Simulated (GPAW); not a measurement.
FeCu:

```
Cu Fe
1.0
     1.43827   -1.98793    0.00000
     1.43827    1.98793    0.00000
     0.00000    0.00000    4.13814
Cu Fe
1 1
Direct
  0.50000 0.50000 0.50000
  0.00000 0.00000 0.00000
```

The cell comes from a database or a generator and needn't be the stable form of this composition.

Base run:

```yaml
Program: GPAW 26.7.0
Functional: revPBE
Potentials_or_basis: the program's PAW data sets (release 1.2.1) made for this functional
Cutoff: 600 eV
Basis: pw
k_mesh: 8 × 8 × 5
Occupations: fermi-dirac, width 0.05 eV
Spin: collinear spin, ferromagnetic start
Starting_moments: "[0.6, 3.0] μB"
```

Its results: pressure 7.1 GPa; net moment 2.60 μB per cell; site moments Cu +0.08; Fe +2.54 μB.

Question: After a change of settings the same cell gave: pressure -13.3 GPa; net moment 2.53 μB per cell; site moments Cu +0.07; Fe +2.43 μB. Which change was it?
A. functional from revPBE to BLYP; potentials or basis from the program's PAW data sets (release 1.2.1) made for this functional to PAW data sets generated in the run's folder for this functional
B. functional from revPBE to LDA
C. functional from revPBE to RPBE
D. functional from revPBE to PBE; potentials or basis from the program's PAW data sets (release 1.2.1) made for this functional to GPAW PAW data sets (gpaw-data 1.2.1)

Answer: B.

LDA binds more tightly than revPBE, so the same cell stands under less pressure.

Caveats: with these Cu and Au data sets, volumes or pressures lay over 1.5 % or 2 GPa off other programs in two to four cells of ten.

Timing: 6 timed runs behind this (inputs of 2 atoms) took 1.7 to 1.8 min of wall time each (median 1.7 min), on one thread of Arm Neoverse V1. Of these: revPBE band structure, 1.7 min; RPBE band structure, 1.7 min; PBE band structure, 1.7 min; LDA band structure, 1.7 min; BLYP band structure, 1.8 min. This isn't a like-for-like benchmark. The hosts were shared with other jobs.
